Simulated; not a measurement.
# SbPd: do energies and stresses tell the same story?

All numbers below come from DFT PBE, scalar-relativistic, plane waves, PAW.

Plane waves to 420 eV, a k mesh through Γ of 12×12×8 on the computed 4-atom cell and Gaussian smearing (0.10 eV); no spin polarisation.

Relaxed cell: P6_3/mmc, a = 4.145 Å, b = 4.145 Å, c = 5.684 Å, α = 90.00°, β = 90.00°, γ = 120.00°, 4 atoms in the primitive cell. Whether it is the stable form of this composition wasn't checked.

Energies at zero smearing and pressures from the stress tensor, at volumes with shape and atoms relaxed:
| V (Å³/atom) | E − E(first) (meV/atom) | P (GPa) |
| --- | --- | --- |
| 18.609 | 0.00 | 18.35 |
| 19.244 | -60.50 | 12.42 |
| 19.878 | -99.56 | 7.48 |
| 20.512 | -120.75 | 3.38 |
| 21.147 | -127.08 | -0.03 |
| 21.781 | -121.08 | -2.87 |
| 22.416 | -104.86 | -5.23 |
| 23.262 | -70.31 | -7.76 |

Task: Check P = −dE/dV between neighbouring volumes, and get the bulk modulus from the pressures alone.

Result: With 1 eV/Å³ = 160.2 GPa:
```json
{"middle V (Å³/atom)": "18.926", "−ΔE/ΔV (GPa)": "15.278", "mean P (GPa)": "15.386"}
{"middle V (Å³/atom)": "19.561", "−ΔE/ΔV (GPa)": "9.866", "mean P (GPa)": "9.952"}
{"middle V (Å³/atom)": "20.195", "−ΔE/ΔV (GPa)": "5.351", "mean P (GPa)": "5.432"}
{"middle V (Å³/atom)": "20.830", "−ΔE/ΔV (GPa)": "1.597", "mean P (GPa)": "1.672"}
{"middle V (Å³/atom)": "21.464", "−ΔE/ΔV (GPa)": "-1.515", "mean P (GPa)": "-1.454"}
{"middle V (Å³/atom)": "22.099", "−ΔE/ΔV (GPa)": "-4.097", "mean P (GPa)": "-4.052"}
{"middle V (Å³/atom)": "22.839", "−ΔE/ΔV (GPa)": "-6.544", "mean P (GPa)": "-6.496"}
```

The two differ by 0.11 GPa at most. The mean of two end pressures misses the average over a step by about ΔV² P″/12, up to 0.09 GPa here; with that taken off 0.02 GPa remains. Around V = 21.147 Å³/atom, the two neighbours give B = −V ΔP/ΔV = 21.147 × 6.25 / 1.269 = 104.2 GPa, against B0 = 103.7 GPa from the Birch–Murnaghan fit of the energies.

Wall-clock times with 4 atoms in the input, where recorded: PBE fixed-volume relaxation (7 runs), 58 s to 1.9 min each on one thread of Intel Xeon at 2.5 GHz (Skylake/Cascade Lake); PBE cell relaxation, 75 s on one thread of Arm Neoverse V1; PBE single point, 76 s on one thread of Arm Neoverse V1. Launch command: `dft run input.yaml --threads 1 --pin off --max-ram 2560MiB --backend cpu --events-out ev --progress --plain --runs-dir out`. This isn't a like-for-like benchmark. The hosts were shared, so the times are rough. The program was a development build.
